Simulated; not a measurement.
## TaRu: the effect of functional

TaRu:

```
Ta Ru
1.0
     3.12194    0.00000    0.00000
     0.00000    3.12194    0.00000
     0.00000    0.00000    3.12194
Ta Ru
1 1
Cartesian
  1.5610 1.5610 1.5610
  0.0000 0.0000 0.0000
```

The cell isn't the ideal one: volume scaled by 0.94.

Alike in all runs:

| Property | Result |
| --- | --- |
| Program | unnamed code |
| Task | single point |
| Potentials or basis | built-in PAW |
| k mesh | 8 × 8 × 8 |
| Occupations | fermi-dirac, width 0.05 eV |
| Spin | no spin polarisation |

One run gave: pressure 9.3 GPa. Which functional did it use?
A. r2SCAN
B. LDA
C. PBEsol

A.

```tsv
functional	cutoff	pressure (GPa)
LDA	420 eV (not typed: the program's choice for these potentials)	-0.5
PBEsol	420 eV (not typed: the program's choice for these potentials)	5.3
r2SCAN	500 eV (not typed: the program's choice for these potentials)	9.3
```

Caveats: the PAW data sets come from PBE, with cores solved anew for the run's functional, which leaves a small shift of forces and pressure.

Runs at the PBE level aren't shown here.

Wall time of the runs with 2 atoms in the input: LDA single point, 5.2 s; PBEsol single point, 6.3 s; r2SCAN single point, 9.2 s. They ran on 2 threads of Intel Xeon at 2.5 GHz (Skylake/Cascade Lake). Each time covers all that its run computed. The hosts were shared, so the times are rough. The program was a development build.
